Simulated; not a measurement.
# Energy ranking of Nb₂B₃ structures

Method: DFT PBE, scalar-relativistic, plane waves, PAW. Settings: cutoff 420 eV, Γ-centred meshes spaced at most about 0.3 Å⁻¹, and about 0.25 Å⁻¹ or finer for metals (2π included), Gaussian smearing. No spin polarisation.

Formation energies are uncorrected and refer to the elements' standard structures at the same level.

Temperature and zero-point effects are left out. Larger cells and other orderings weren't all tried, so the list isn't exhaustive. The k mesh leaves some 4 meV/atom of noise in the energy of each metallic cell.

Invented guesses and database cells were relaxed alike, and ends that match in structure were merged. ΔE counts from the first row. Coordination counts B atoms around Nb (those within 1.25 times the shortest such distance or 1.15 times the sum of covalent radii; a plus sign parts nearer from farther groups; a slash parts the counts of unlike sites). The ends were matched against large subsets of the Crystallography Open Database and the Materials Project, so a missing match doesn't prove that a structure is unreported.

```tsv
#	reached from	type and space group	atoms	Å³/atom	coordination	ΔE (meV/atom)	gap on mesh (eV)	in databases
1	a Materials Project cell	Cmcm (No. 63)	10	10.1	Nb 7/12	0	0.00	Materials Project
2	a relaxed cell, shaken at random and relaxed again	Amm2 (No. 38)	5	11.1	Nb 8/2+7	629	0.00	no match
3	Fe3Ge2 type (P-6m2)	P-6m2 (No. 187)	5	11.4	Nb 8/3+6	925	0.00	no match
4	random cell	P4mm (No. 99)	5	12.6	Nb 4	1774	0.00	no match
5	random cell	Cmmm (No. 65)	5	12.1	Nb 2	1778	0.00	no match
6	random cell	P6/mmm (No. 191)	5	14.9	Nb 2+3	2166	0.00	no match
```

The lowest: Space group Cmcm (No. 63), orthorhombic, a = 3.313 Å, b = 19.530 Å, c = 3.134 Å. Around Nb on its first site lie 12 B at 2.44–2.50 Å; Nb on its second site is surrounded by 6 B at 2.37–2.39 Å, 1 B at 2.59 Å and 6 Nb at 2.94–3.04 Å; around B on its first site lie 3 B at 1.80–1.81 Å and 6 Nb at 2.44–2.45 Å; B on its second site has 3 B at 1.81–1.84 Å and 6 Nb at 2.37–2.46 Å; around B on its third site lie 2 B at 1.84 Å and 7 Nb at 2.39–2.59 Å. Its energy over the elements is −0.78 eV/atom. Whether it is stable depends on the other phases of the system, which aren't compared here. Materials Project cells can be hypothetical, and an observed structure of this formula, if there is one, may be missing.

```
Nb B
1.0
     1.65642   -9.76475    0.00000
     1.65642    9.76475    0.00000
     0.00000    0.00000    3.13388
Nb B
4 6
Direct
  0.56890 0.43110 0.25000
  0.43110 0.56890 0.75000
  0.29754 0.70246 0.25000
  0.70246 0.29754 0.75000
  0.97708 0.02292 0.25000
  0.02292 0.97708 0.75000
  0.88438 0.11562 0.25000
  0.11562 0.88438 0.75000
  0.16502 0.83498 0.25000
  0.83498 0.16502 0.75000
```

The second: Space group Amm2 (No. 38), orthorhombic, a = 4.518 Å, b = 4.294 Å, c = 5.709 Å. Nb on its first site is surrounded by 2 B at 2.22 Å, 6 B at 2.41–2.46 Å and 2 Nb at 2.83 Å; around Nb on its second site lie 2 B at 2.17 Å, 3 B at 2.40–2.53 Å, 4 B at 2.70 Å and 2 Nb at 2.83 Å; B on a site of symmetry m has 2 B at 1.77–1.83 Å, 1 Nb at 2.22 Å, 3 Nb at 2.40–2.46 Å and 2 Nb at 2.70 Å; B on a site of symmetry mm2 has 2 B at 1.83 Å, 2 Nb at 2.17 Å and 3 Nb at 2.41–2.53 Å. Counting B atoms around Nb, the first has Nb 7/12 and the second has Nb 8/2+7. The first and the second both hold B–B chains. Shaken at random and relaxed again, row 3 falls into row 2, 297 meV/atom lower, so it is a saddle point or a shallow minimum. Cells without such a test can be saddle points. Some structure types and database cells were kept out of the candidates from the start, so a known form may be missing.
